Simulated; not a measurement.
# CaCd2P2 at several levels of theory

One geometry, relaxed with PBE, and single points on it; plane waves with PAW potentials, scalar-relativistic unless the row names spin-orbit coupling. No spin polarisation. Meshes are on the primitive cell of 5 atoms. Gaps are the least over mesh and band path; pressure is positive in compression. Smearing is Gaussian, 0.02 eV.

```cif
data_structure
_symmetry_space_group_name_H-M 'P-3m1'
_symmetry_Int_Tables_number 164
_cell_length_a 4.3124
_cell_length_b 4.3124
_cell_length_c 7.0624
_cell_angle_alpha 90.000
_cell_angle_beta 90.000
_cell_angle_gamma 120.000
_cell_volume 113.74
loop_
_atom_site_label
_atom_site_type_symbol
_atom_site_symmetry_multiplicity
_atom_site_Wyckoff_symbol
_atom_site_fract_x
_atom_site_fract_y
_atom_site_fract_z
_atom_site_occupancy
Ca1 Ca 1 a 0.00000 0.00000 0.00000 1
Cd1 Cd 2 d 0.33333 0.66667 0.63896 1
P1 P 2 d 0.33333 0.66667 0.23936 1
```

```
level cutoff (eV) k mesh gap (eV) pressure (GPa) rough cost with bands (core-min)
  PBE          420   9×9×4      0.82             0.0                               1.3
```

Problem. What do r2SCAN, PBE with spin-orbit coupling, PBEsol give on the same cell?

Solution.
| level | cutoff (eV) | k mesh | gap (eV) | pressure (GPa) | rough cost with bands (core-min) |
| --- | --- | --- | --- | --- | --- |
| r2SCAN | 500 | 9×9×4 | 1.29 | -1.0 | 2.1 |
| PBE with spin-orbit coupling | 420 | 9×9×4 | 0.80 | -0.1 | 4 |
| PBEsol | 420 | 9×9×4 | 0.72 | -3.0 | 1.3 |

Hardware used for the timed runs behind this: one thread of Arm Neoverse V1. The hosts were shared with other jobs. The program was a development build.
